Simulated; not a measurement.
**Relaxation of ScCu**

Computed with DFT PBE, scalar-relativistic, plane waves, PAW. Run with 420 eV cutoff, 14×14×14 k-mesh, Gaussian smearing of 0.10 eV, no spin polarisation.

What was changed: biaxial strain in the a-b plane, c and atoms relaxed: -3.0 %.

Input:

```yaml
crystal:
  lattice:
    - [3.1609154793, 0.0, 0.0]
    - [0.0, 3.1609154793, 0.0]
    - [0.0, 0.0, 3.3173319154]
  atoms:
    - { symbol: Sc, position: [0.5, 0.5, 0.5] }
    - { symbol: Cu, position: [0.0, 0.0, 0.0] }
basis:
  ecutwfc: 420
kpoints:
  mp_grid: { grid: [14, 14, 14] }
hamiltonian:
  xc: pbe
scf:
  occupations: { method: gaussian, width: 0.1 }
output:
  forces: true
  stress: true
  eigenvalues: true
relax:
  adjacent_minimum: "off"
  f_tol: 0.008
  max_steps: 40
  cell: { stress_tol: 0.05, fix: [a, b, gamma] }
```

F is the free energy. Steps run on the plane waves of an earlier cell, but the last one, and at times one on the way, on a freshly chosen basis, so a repeated geometry can differ a little in energy. The held parts of the cell keep their stress, so P needn't end at zero.

Steps:

| step | F − F(1) (eV) | largest force component (eV/Å) | V (Å³/atom) | P (GPa) |
| --- | --- | --- | --- | --- |
| 1 | 0.0000 | 0.000 | 16.572 | 4.14 |
| 2 | -0.0030 | 0.000 | 16.881 | 2.25 |
| 3 | -0.0032 | 0.000 | 16.827 | 2.57 |
| 4 | -0.0033 | 0.000 | 16.827 | 2.57 |

Relaxed structure:

```cif
data_structure
_symmetry_space_group_name_H-M 'P 1'
_symmetry_Int_Tables_number 1
_cell_length_a 3.1609
_cell_length_b 3.1609
_cell_length_c 3.3683
_cell_angle_alpha 90.000
_cell_angle_beta 90.000
_cell_angle_gamma 90.000
_cell_volume 33.65
loop_
_atom_site_label
_atom_site_type_symbol
_atom_site_fract_x
_atom_site_fract_y
_atom_site_fract_z
_atom_site_occupancy
Sc1 Sc 0.50000 0.50000 0.50000 1
Cu1 Cu 0.00000 0.00000 0.00000 1
```

It takes space group P4/mmm (No. 123, tetragonal). The conventional cell has a = 3.161 Å, b = 3.161 Å, c = 3.368 Å, α = 90.00°, β = 90.00°, γ = 90.00°. Sc (site symmetry 4/mmm) is surrounded by 8 Cu at 2.80 Å and 4 Sc at 3.16 Å. Around Cu (site symmetry 4/mmm) lie 8 Sc at 2.80 Å and 4 Cu at 3.16 Å.

The run converged. The run took about 40 core-seconds.